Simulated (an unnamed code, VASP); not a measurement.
# MgSe: VASP beside the unnamed code

INCAR

```
SYSTEM = MgSe
PREC = Accurate
ENCUT = 520
EDIFF = 1E-6
ISMEAR = 0
SIGMA = 0.02
LREAL = .FALSE.
LASPH = .TRUE.
NELM = 100
ALGO = Fast
ISIF = 2
LWAVE = .FALSE.
LCHARG = .FALSE.
NBANDS = 16
```

Contents of KPOINTS:

```
regular mesh
0
G
  9 9 4
  0 0 0
```

Contents of POSCAR:

```
MgSe
1.0
    4.0694099643      0.0000000000      0.0000000000
   -2.0347049822      3.5242124075      0.0000000000
    0.0000000000      0.0000000000      6.5711796538
Mg Se
2 2
Direct
    0.6666666700      0.3333333300      0.4983122400
    0.3333333300      0.6666666700      0.9983122400
    0.6666666700      0.3333333300      0.8766877600
    0.3333333300      0.6666666700      0.3766877600
```

Input for the unnamed code:

```yaml
crystal:
  lattice:
    - [4.0694099643, 0.0, 0.0]
    - [-2.0347049822, 3.5242124075, 0.0]
    - [0.0, 0.0, 6.5711796538]
  atoms:
    - { symbol: Mg, position: [0.66666667, 0.33333333, 0.49831224] }
    - { symbol: Mg, position: [0.33333333, 0.66666667, 0.99831224] }
    - { symbol: Se, position: [0.66666667, 0.33333333, 0.87668776] }
    - { symbol: Se, position: [0.33333333, 0.66666667, 0.37668776] }
basis:
  ecutwfc: 420
kpoints:
  mp_grid: { grid: [9, 9, 4] }
hamiltonian:
  xc: lda
scf:
  occupations: { method: gaussian, width: 0.02 }
output:
  forces: true
  stress: true
  eigenvalues: true
```

Alike in both runs: task single point; functional LDA; k mesh 9 × 9 × 4; occupations gaussian, width 0.02 eV; no spin polarisation.

```csv
,VASP,unnamed code
version,VASP 6.6.1,unnamed code
potentials or method,"VASP PAW LDA potentials, release 64 (Mg, Se)","scalar-relativistic, plane waves, PAW"
plane-wave cutoff (eV),520,420
valence electrons in the cell,16,52
```

|  | VASP | unnamed code | unnamed code less VASP |
| --- | --- | --- | --- |
| gap on the k mesh at the Fermi level (eV) | 2.91 | 2.89 | -0.023 |
| least direct gap on the mesh (eV) | 2.91 | 2.89 | -0.023 |
| pressure (GPa) | 4.1 | 4.2 | +0.09 |
| largest component of the traceless stress (GPa) | 0.06 | 0.07 | +0.010 |
| rms of the force components (eV/Å) | 0.011 | 0.012 | +0.0009 |

Atom by atom the forces differ by 0.001 eV/Å (rms over components). The two sets of potentials don't hold the same shells in valence.

Run times:

|  | VASP | unnamed code |
| --- | --- | --- |
| wall time | not given | 3.7 s |
| run on | 1 core | 1 thread |
| processor | Intel Xeon Platinum 8375C (Ice Lake) | not recorded |
| launch command | `mpirun -np 1 vasp_std > vasp.out` | `dft run input.yaml --threads 1 --pin off --max-ram 1331MiB --backend cpu --events-out ev --progress --plain --runs-dir out` |

Each time is that of a single run on a host shared with other jobs, which can slow it. A run may also have computed things that aren't shown. The unnamed code was a development build. These times show the scale of the cost.
